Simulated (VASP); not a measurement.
# Relaxation of the cell in VASP: time against k-point mesh

VASP 6.6.1. In each row only this setting changes. Both runs of a row used the same kind of processor and as many cores (1 or 2 or 4) on a shared host; rows can differ in both.

| Material | Functional | Atoms | k-point mesh, loosest | Irreducible k points | Time (s) | k-point mesh, tightest | Irreducible k points | Time (s) | Ratio |
|---|---|---|---|---|---|---|---|---|---|
| Ir (Fm-3m) | LDA | 1 | 5 × 5 × 5 | 10 | 4.3 | 16 × 16 × 16 | 145 | 25 | 5.8 |
| Ni (Fm-3m) | PBE | 1 | 6 × 6 × 6 | 16 | 11 | 18 × 18 × 18 | 195 | 31 | 2.9 |
| CuZn (Pm-3m) | PBE | 2 | 4 × 4 × 4 | 10 | 9.3 | 12 × 12 × 12 | 84 | ? | ? |
| Ti (Im-3m) | PBEsol | 1 | 5 × 5 × 5 | 10 | 14 | 15 × 15 × 15 | 120 | 40 | 2.9 |
| CdTe (F-43m) | RPBE | 2 | 3 × 3 × 3 | 4 | 24 | 8 × 8 × 8 | 29 | 62 | 2.5 |
| ZnSe (F-43m) | LAK | 2 | 3 × 3 × 3 | 4 | 61 | 8 × 8 × 8 | 29 | 93 | 1.5 |
| Nb (Im-3m) | PBE+TS | 1 | 5 × 5 × 5 | 10 | 65 | 15 × 15 × 15 | 120 | 129 | 2.0 |
| CdS (F-43m) | r2SCAN | 2 | 3 × 3 × 3 | 4 | 62 | 8 × 8 × 8 | 29 | 222 | 3.6 |
| SiC (F-43m) | r2SCAN | 2 | 4 × 4 × 4 | 8 | 149 | 11 × 11 × 11 | 56 | 453 | 3.0 |

About how long would the open run take?

It took 34 s, 3.7 times the time of the loosest run.

The tightest run takes 1.5 to 5.8 times as long as the loosest, 2.9 times in the median. These times include fixed costs, such as the start and steps that the setting doesn't touch.
